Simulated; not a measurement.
TiRh: equation of state with LDA

Crystal: TiRh.

```
CELL_PARAMETERS angstrom
3.11520 0.00000 0.00000
0.00000 3.11520 0.00000
0.00000 0.00000 3.11520
ATOMIC_POSITIONS crystal
Rh 0.00000 0.00000 0.00000
Ti 0.50000 0.50000 0.50000
```

The cell comes from a database or a generator and needn't be the stable form of this composition.

```json
{
 "Program": "unnamed code",
 "Task": "equation of state",
 "Functional": "LDA",
 "Potentials or basis": "built-in PAW",
 "Cutoff": "420 eV",
 "Density cutoff": "1680 eV",
 "k mesh": "9 × 9 × 9",
 "Occupations": "fermi-dirac, width 0.05 eV",
 "Spin": "no spin polarisation"
}
```

```
Equilibrium volume : 14.11 Å³/atom (rough: see the caveat)
Bulk modulus       : 223 GPa (rough)
```

Energy against volume, from the lowest point:
```csv
volume (Å³/atom),energy (meV/atom)
14.209,0.00
14.511,6.93
14.813,21.58
15.116,43.10
15.418,70.74
15.720,103.81
16.023,141.73
```

All runs of the series together: 6.2 s on 2 threads of Arm Neoverse V1, on a shared host.

Caveat: the minimum lies near or beyond the end of the volumes run.
